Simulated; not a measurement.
Input and command of a calculation (plane waves; scalar-relativistic PAW potentials unless the input names others):

```yaml
crystal:
  lattice:
    - [2.8136391566, 0.0, 0.0]
    - [0.0, 5.5446602853, 0.0]
    - [0.0, 0.0, 25.0501911999]
  atoms:
    - { symbol: O, position: [0.0, 0.0427587812, 0.2920465665] }
    - { symbol: Ni, position: [0.5, 0.2342647046, 0.3060519501] }
    - { symbol: O, position: [0.0, 0.4618339652, 0.3087663195] }
    - { symbol: O, position: [0.5, 0.2842040943, 0.380010076] }
    - { symbol: Ni, position: [0.0, 0.507989635, 0.3834291061] }
    - { symbol: O, position: [0.5, 0.7317902612, 0.386571621] }
    - { symbol: O, position: [0.0, 0.5500968362, 0.4580532324] }
    - { symbol: Ni, position: [0.5, 0.7734953791, 0.4610493216] }
    - { symbol: O, position: [0.0, 0.9972212471, 0.4644086054] }
    - { symbol: O, position: [0.5, 0.8143810135, 0.5355914778] }
    - { symbol: Ni, position: [0.0, 0.0381068764, 0.5389507653] }
    - { symbol: O, position: [0.5, 0.2615054018, 0.541946733] }
    - { symbol: O, position: [0.0, 0.0798119345, 0.613428445] }
    - { symbol: Ni, position: [0.5, 0.3036125772, 0.6165707979] }
    - { symbol: O, position: [0.0, 0.5273983542, 0.6199898149] }
    - { symbol: O, position: [0.5, 0.3497672118, 0.6912337129] }
    - { symbol: Ni, position: [0.0, 0.5773362169, 0.6939480598] }
    - { symbol: O, position: [0.5, 0.7688421515, 0.7079533947] }
basis:
  ecutwfc: 420
kpoints:
  mp_grid: { grid: [9, 5, 1] }
hamiltonian:
  xc: pbe
  dispersion: d3bj
scf:
  occupations: { method: gaussian, width: 0.05 }
  n_extra_bands: 2
output:
  forces: true
  eigenvalues: true
efield:
  axis: 3
  dipole_correction: true
  ramp_width: 0.04
```

```bash
dft run input.yaml --threads 2 --pin off --max-ram 5120MiB --backend cpu --events-out ev --progress --plain --runs-dir out
```

Abridged log:
```
Basis set: ecut = 420 eV, 7653 PW (Γ), exchange–correlation on 40×80×360 points (8 copies of the dense FFT grid, shifted against one another)
Bands: 92, of which v1, the nominal top of the filled ones, is band 90 counted from 1 (89 counted from 0)
Symmetry: 2 space group operations
k-points: 15 of 45 (time reversal used)
SCF iter   1: F=—  HF=-41830.786603 eV  |F-HF|=—  |Δ(HF+E_count)|=         —  Δρ=1.45e-2  dr2=1.62e0  ethr=1.77e-3  p=0.000 e·Å  D=4.39e-8 V/Å  ΔV_dip= 0.00 eV  dr2_dipole=1.86e-7  V_vac-E_F(+/−)=6.30/6.30 eV  ⟨swp⟩=7.1  Hψ=5859  notcnv=0
efield: sawtooth ramp at fractional position 0.9800 (placed from the atoms, in the widest stretch of the axis that holds none; the zero of the levels goes with the place), width 0.0400; the density the first Hamiltonian is built on has a dipole p = 0.000 e·Å; the dipole correction subtracts the counter field D = 4.39e-8 V/Å, which shifts the + side's vacuum level by  0.00 eV against the − side's; the planar-averaged density in the ramp window peaks in size at 4.1e-5 e/Å³
SCF iter   2: F=—  HF=-41830.875259 eV  |F-HF|=—  |Δ(HF+E_count)|=   8.87e-2  Δρ=2.76e-2  dr2=2.80e0  ethr=8.99e-4  p=0.000 e·Å  D=1.64e-5 V/Å  ΔV_dip= 0.00 eV  dr2_dipole=6.32e-9  V_vac-E_F(+/−)=6.32/6.32 eV  ⟨swp⟩=2.9  Hψ=2638  notcnv=0
SCF iter   3: F=—  HF=-41830.697716 eV  |F-HF|=—  |Δ(HF+E_count)|=   1.78e-1  Δρ=1.01e-2  dr2=2.58e-1  ethr=8.99e-4  p=0.000 e·Å  D=2.08e-7 V/Å  ΔV_dip= 0.00 eV  dr2_dipole=5.61e-8  V_vac-E_F(+/−)=6.36/6.36 eV  ⟨swp⟩=2.3  Hψ=2089  notcnv=0
SCF iter   4: F=—  HF=-41830.675669 eV  |F-HF|=—  |Δ(HF+E_count)|=   2.20e-2  Δρ=6.02e-3  dr2=1.40e-1  ethr=1.43e-4  p=0.000 e·Å  D=1.31e-5 V/Å  ΔV_dip= 0.00 eV  dr2_dipole=2.50e-7  V_vac-E_F(+/−)=6.50/6.51 eV  ⟨swp⟩=2.5  Hψ=2302  notcnv=0
SCF iter   5: F=—  HF=-41830.666521 eV  |F-HF|=—  |Δ(HF+E_count)|=   9.15e-3  Δρ=3.43e-3  dr2=3.82e-2  ethr=7.78e-5  p=0.000 e·Å  D=2.10e-6 V/Å  ΔV_dip= 0.00 eV  dr2_dipole=3.64e-9  V_vac-E_F(+/−)=6.51/6.51 eV  ⟨swp⟩=2.4  Hψ=2087  notcnv=0
SCF iter   6: F=—  HF=-41830.663588 eV  |F-HF|=—  |Δ(HF+E_count)|=   2.93e-3  Δρ=1.15e-3  dr2=7.54e-3  ethr=2.12e-5  p=0.000 e·Å  D=9.19e-7 V/Å  ΔV_dip= 0.00 eV  dr2_dipole=6.87e-9  V_vac-E_F(+/−)=6.56/6.56 eV  ⟨swp⟩=2.0  Hψ=2026  notcnv=0
SCF iter   7: F=—  HF=-41830.663826 eV  |F-HF|=—  |Δ(HF+E_count)|=   2.38e-4  Δρ=1.43e-3  dr2=9.31e-3  ethr=4.19e-6  p=0.000 e·Å  D=3.55e-6 V/Å  ΔV_dip= 0.00 eV  dr2_dipole=5.42e-9  V_vac-E_F(+/−)=6.60/6.60 eV  ⟨swp⟩=2.1  Hψ=2168  notcnv=0
SCF iter   8: F=—  HF=-41830.663485 eV  |F-HF|=—  |Δ(HF+E_count)|=   3.41e-4  Δρ=5.46e-4  dr2=2.73e-3  ethr=4.19e-6  p=0.000 e·Å  D=2.35e-6 V/Å  ΔV_dip= 0.00 eV  dr2_dipole=6.62e-13  V_vac-E_F(+/−)=6.64/6.64 eV  ⟨swp⟩=2.0  Hψ=2139  notcnv=0
   ...
SCF iter  16: F=—  HF=-41830.663556 eV  |F-HF|=—  |Δ(HF+E_count)|=   1.94e-6  Δρ=4.22e-5  dr2=6.97e-6  ethr=5.30e-9  p= 0.000 e·Å  D=-1.24e-6 V/Å  ΔV_dip=0.00 eV  dr2_dipole=1.70e-9  V_vac-E_F(+/−)=6.74/6.74 eV  ⟨swp⟩=2.0  Hψ=2116  notcnv=0
SCF iter  17: F=—  HF=-41830.663556 eV  |F-HF|=—  |Δ(HF+E_count)|=   7.66e-8  Δρ=1.91e-5  dr2=1.77e-6  ethr=3.87e-9  p= 0.000 e·Å  D=-4.44e-7 V/Å  ΔV_dip=0.00 eV  dr2_dipole=5.81e-10  V_vac-E_F(+/−)=6.74/6.74 eV  ⟨swp⟩=2.0  Hψ=2080  notcnv=0
SCF iter  18: F=—  HF=-41830.663557 eV  |F-HF|=—  |Δ(HF+E_count)|=   1.72e-6  Δρ=1.49e-5  dr2=8.94e-7  ethr=9.82e-10  p= 0.000 e·Å  D=-6.90e-7 V/Å  ΔV_dip=0.00 eV  dr2_dipole=9.45e-11  V_vac-E_F(+/−)=6.75/6.74 eV  ⟨swp⟩=2.0  Hψ=2091  notcnv=0
SCF iter  19: F=—  HF=-41830.663559 eV  |F-HF|=—  |Δ(HF+E_count)|=   1.07e-6  Δρ=1.26e-5  dr2=6.29e-7  ethr=4.96e-10  p= 0.000 e·Å  D=-3.44e-7 V/Å  ΔV_dip=0.00 eV  dr2_dipole=1.08e-10  V_vac-E_F(+/−)=6.75/6.75 eV  ⟨swp⟩=2.0  Hψ=2145  notcnv=0
SCF iter  20: F=—  HF=-41830.663559 eV  |F-HF|=—  |Δ(HF+E_count)|=   3.12e-7  Δρ=9.89e-6  dr2=4.18e-7  ethr=3.50e-10  p= 0.000 e·Å  D=-7.00e-7 V/Å  ΔV_dip=0.00 eV  dr2_dipole=8.24e-10  V_vac-E_F(+/−)=6.75/6.75 eV  ⟨swp⟩=2.0  Hψ=2059  notcnv=0
SCF iter  21: F=—  HF=-41830.663559 eV  |F-HF|=—  |Δ(HF+E_count)|=   1.31e-7  Δρ=8.57e-6  dr2=3.34e-7  ethr=2.32e-10  p= 0.000 e·Å  D=-1.94e-7 V/Å  ΔV_dip=0.00 eV  dr2_dipole=1.25e-10  V_vac-E_F(+/−)=6.75/6.75 eV  ⟨swp⟩=2.0  Hψ=2099  notcnv=0
SCF iter  22: F=—  HF=-41830.663559 eV  |F-HF|=—  |Δ(HF+E_count)|=   9.64e-9  Δρ=3.54e-6  dr2=1.02e-7  ethr=1.86e-10  p= 0.000 e·Å  D=-3.57e-7 V/Å  ΔV_dip=0.00 eV  dr2_dipole=2.98e-11  V_vac-E_F(+/−)=6.75/6.75 eV  ⟨swp⟩=2.0  Hψ=2089  notcnv=0
SCF iter  23: F=-41830.663559 eV  HF=-41830.663559 eV  |F-HF|=4.48e-9  |Δ(HF+E_count)|=   1.64e-7  Δρ=2.26e-6  dr2=3.02e-8  ethr=5.56e-11  p= 0.000 e·Å  D=-1.73e-7 V/Å  ΔV_dip=0.00 eV  dr2_dipole=4.90e-12  V_vac-E_F(+/−)=6.75/6.75 eV  ⟨swp⟩=4.7  Hψ=5238  notcnv=0
SCF 1 converged in 23 iterations: F = -41830.663559 eV  dr2 = 3.02e-8
SCF converged after 23 iterations
Free energy (F): -41830.663559 eV
Harris-Foulkes:  -41830.663559 eV  (|F-HF|=4.48e-9)
Internal energy: -41830.663552 eV  (E = F + TS)
E sigma→0 (E₀):  -41830.663555 eV
Entropy (-TS):   -0.000008 eV ( 0.000 meV/atom)
Fermi energy:    0.212524 eV
Dipole field:    D = -0.000002 V/Å  (p = -0.000005 e·Å, saw-weighted, corrected)
Work function:   Φ+ = 6.7462 eV   Φ− = 6.7461 eV
Levels:          The Fermi level and band energies are counted from a zero that moves with the ramp; work functions are not
  E_disp       = -2.367760  (pairwise vdW)
--- Forces (eV/Å), atoms counted from 1 ---
  atom   1  O      0.00000000    -0.00054817    -0.00378205
  atom   2  Ni     0.00000000    -0.00553750     0.00524188
  atom   3  O      0.00000000     0.00194570     0.01084767
  atom   4  O      0.00000000     0.00834242    -0.00851880
  atom   5  Ni     0.00000000    -0.00428341    -0.01392108
  atom   6  O      0.00000000    -0.00354790     0.00447473
  atom   7  O      0.00000000     0.00147542     0.00054765
  atom   8  Ni     0.00000000     0.00634109     0.00656291
  atom   9  O      0.00000000    -0.00128374     0.00029312
  atom  10  O      0.00000000     0.00127999    -0.00028925
  atom  11  Ni     0.00000000    -0.00635538    -0.00659548
  atom  12  O      0.00000000    -0.00147741    -0.00054594
  atom  13  O      0.00000000     0.00355722    -0.00449326
  atom  14  Ni     0.00000000     0.00429445     0.01398170
  atom  15  O      0.00000000    -0.00836835     0.00855708
  atom  16  O      0.00000000    -0.00194729    -0.01089446
  atom  17  Ni     0.00000000     0.00555590    -0.00525610
  atom  18  O      0.00000000     0.00055280     0.00378680
```

Apart from outputs and the relaxation, which only the reference makes, the input differs from a reference run on usual settings in scf.n_extra_bands: not typed → 2. The reference, at the same geometry, ended its own course with largest force 0.015 eV/Å, gap on the mesh 0.26 eV. This run converged in 23 SCF iterations with an energy at zero smearing within 0.01 meV/atom of the reference's, largest force 0.015 eV/Å, gap on the mesh 0.26 eV.

The run took 33 s on 2 threads of Intel(R) Xeon(R) 6975P-C (Granite Rapids) (shared host), peak memory 1 GiB.